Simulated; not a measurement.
# Infrared modes and screening in AgTaO3 (R-3c)

Perturbation theory with PBEsol in a PAW code on the PBEsol cell, ground state and force constants on a 6×6×6 mesh. Calculated for a static, non-magnetic cell.

It is trigonal, R-3c (No. 167); conventional cell a = 5.477 Å, c = 13.803 Å, 11.95 Å³ an atom. Ta is surrounded by 6 O at 1.99 Å; Ag is surrounded by 3 O at 2.37 Å; O is surrounded by 2 Ta at 1.99 Å and 1 Ag at 2.37 Å.

```cif
data_structure
_symmetry_space_group_name_H-M 'P 1'
_symmetry_Int_Tables_number 1
_cell_length_a 5.5829
_cell_length_b 5.5829
_cell_length_c 5.5829
_cell_angle_alpha 58.749
_cell_angle_beta 58.749
_cell_angle_gamma 58.749
_cell_volume 119.53
loop_
_atom_site_label
_atom_site_type_symbol
_atom_site_fract_x
_atom_site_fract_y
_atom_site_fract_z
_atom_site_occupancy
Ta1 Ta 0.00000 0.00000 0.00000 1
Ta2 Ta 0.50000 0.50000 0.50000 1
Ag1 Ag 0.75000 0.75000 0.75000 1
Ag2 Ag 0.25000 0.25000 0.25000 1
O1 O 0.81786 0.68214 0.25000 1
O2 O 0.68214 0.25000 0.81786 1
O3 O 0.25000 0.81786 0.68214 1
O4 O 0.18214 0.31786 0.75000 1
O5 O 0.75000 0.18214 0.31786 1
O6 O 0.31786 0.75000 0.18214 1
```

Optical modes without the longitudinal term:
```
ω (cm⁻¹)  degeneracy  IR intensity, summed over the level ((D/Å)²/amu)
      37           1                                             61.95
      42           2                                             65.91
      64           1                                              0.00
      78           1                                             44.41
      88           2                                              0.00
     107           2                                              0.00
     138           2                                             93.22
     195           2                                              6.81
     226           1                                              0.00
     254           1                                              0.00
     257           2                                             47.45
     291           1                                              0.00
     371           1                                              0.00
     409           2                                              0.00
     490           1                                             62.49
     510           2                                            100.11
     577           2                                              0.00
     901           1                                              0.00
```

The zone-centre optical frequencies run from 37 to 901 cm⁻¹, none imaginary (the rest of the zone wasn't tested). The long-range field leaves the highest mode where it is. Of the real levels 8 are infrared active, the strongest at 510 cm⁻¹.

ε∞: 6.92 along x and y, 6.93 along z. With the ions relaxed, ε⁰ is 397 along x and y, 965 along z. Born charges, averaged over directions: Ta +8.78, Ag +1.39, O -3.39 e. The program notes that the ground state's band table doesn't vouch for all the bands that the response reads.

For comparison, on the r2SCAN cell the mean ε∞ is 5.94 with r2SCAN (ground state on 6×6×6; least gap 2.31 eV), 6.63 with PBE.

Spin-orbit coupling is left out, which matters wherever the heavy atoms make up the band edges.

Time and hardware: 8 timed runs behind this took 11 s to 1.9 min of wall time each (median 47 s), on 2 threads of AMD EPYC 7R13 (Zen 3), plus one NVIDIA H100 GPU for 3 of the runs. Among them: PBE band structure (10 atoms), 11 s on 2 threads; r2SCAN single point (10 atoms), 13 s on 2 threads; PBE relaxation (10 atoms), 22 s on 2 threads; PBEsol relaxation (10 atoms), 35 s on 2 threads; r2SCAN relaxation (10 atoms), 59 s on 2 threads; PBEsol phonon run, 92 s on one NVIDIA H100 GPU, with 2 threads. Each time covers all that its run computed. The hosts were shared, so the times are rough. The program was a development build.
